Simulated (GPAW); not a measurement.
Runs of GPAW 26.7.0 on MgO2. It takes space group Pa-3 (No. 205, cubic). Conventional cell: a = 4.829 Å, b = 4.829 Å, c = 4.829 Å, α = 90.00°, β = 90.00°, γ = 90.00°. Around Mg (site symmetry -3) lie 6 O at 2.07 Å. O (site symmetry 3) is surrounded by 1 O at 1.50 Å. The cell is a database's computed one.

```tsv
task	level	potentials or basis	cell	eigensolver	band path	band points	data set	optimizer	gap on the mesh (eV)	pressure (GPa)	largest force (eV/Å)
band structure	TPSS	GPAW PAW data sets (gpaw-data 1.2.1), pw	as given	davidson	GXMGRX,MR	80	-	-	(b)	4.5	(c)
band structure	LDA	JTH PAW 2.0, LDA, pw	as given	-	GXMGRX,MR	100	Mg jth, O jth	-	3.76	-6.0	0.62
band structure	LDA	the program's PAW data sets (release 1.2.1) made for this functional, other valence, pw	as given	-	GXMGRX,MR	80	Mg 2	-	3.74	(a)	0.59
relaxation of cell and atoms	PBEsol+D3	PAW data sets generated in the run's folder for this functional, pw	relaxed	-	-	-	-	BFGS	4.00	0.1	0.01
```

Alike in all rows: no spin polarisation; k mesh 4 × 4 × 4; cutoff (eV) 800; smearing fermi-dirac 0.05 eV.

Question: Fill in the values left out.

Answer: (a) -3.7; (b) 4.24; (c) 0.20.

Caveats: the PAW data sets were made with another functional, which shifts forces and pressure a little (some runs); the program truncates these outside data sets (some runs); the real-space grid changes only in steps as the cell moves (some runs).

A k mesh can miss the band edges.

Not every run made on this cell is shown here.

Wall times with 12 atoms in the input: LDA band structure (2 runs), 2.3 to 5.3 min each; PBEsol+D3 cell relaxation, 4.9 min; TPSS band structure, 7.6 min. They ran on one thread of various AMD EPYC, Arm Neoverse and Intel Xeon processors. The times give a sense of scale, and aren't a controlled comparison. The hosts were shared with other jobs.
